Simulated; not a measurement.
NiSe (Sederholmite) under changes of volume

One of the cells (15.545 Å³/atom); the others are scaled copies at fixed shape and fractional positions:

```
Se Ni
1.0
     3.66130    0.00000    0.00000
    -1.83065    3.17078    0.00000
     0.00000    0.00000    5.35620
Se Ni
2 2
Direct
  0.66667 0.33333 0.75000
  0.33333 0.66667 0.25000
  0.00000 0.00000 0.50000
  0.00000 0.00000 0.00000
```

```yaml
Program: an electronic-structure code
Functional: PBE
Potentials_or_basis: built-in PAW
Cutoff: "420 eV (not typed: the program's choice for these potentials)"
k_mesh: 8 × 8 × 5
Occupations: fermi-dirac, width 0.05 eV
Spin: collinear spin, ferromagnetic start
Starting_moments: "[0.0, 0.0, 1.0, 1.0] μB"
```

```csv
volume (Å³/atom),energy over the lowest point (meV/atom),pressure (GPa)
14.613,22.01,8.2
14.923,9.16,5.1
15.234,2.04,2.3
15.545,0.00,-0.2
15.856,2.49,-2.4
16.167,9.01,-4.3
16.478,?,?
```

What does the run at 16.478 Å³/atom give?

Energy over the lowest point 19.12 meV/atom; pressure -6.0 GPa.

Worked out: A Birch-Murnaghan fit of order 3 (a polynomial in V^(-2/3)) to the other rows has its minimum at 15.52 Å³/atom with B0 = V·E''(V) = 117 GPa and B' = 5.0 at fixed shape and positions, which overstates the stiffness. It gives 19.08 meV/atom at 16.478 Å³/atom, against the run's 19.12, and -dE/dV = -6.0 GPa, against -6.0.

Energies are extrapolated to zero smearing.

Caveats: the starting moments weren't kept.

Timing: 7 timed runs behind this (PBE single point; inputs of 4 atoms) took 17 to 21 s of wall time each (median 18 s), on 2 threads of Intel Xeon at 2.5 GHz (Skylake/Cascade Lake). Launch command: `dft run input.yaml --threads 2 --pin off --max-ram 5120MiB --backend cpu --events-out ev --progress --plain --runs-dir out`. The hosts were shared, and the program was a development build.
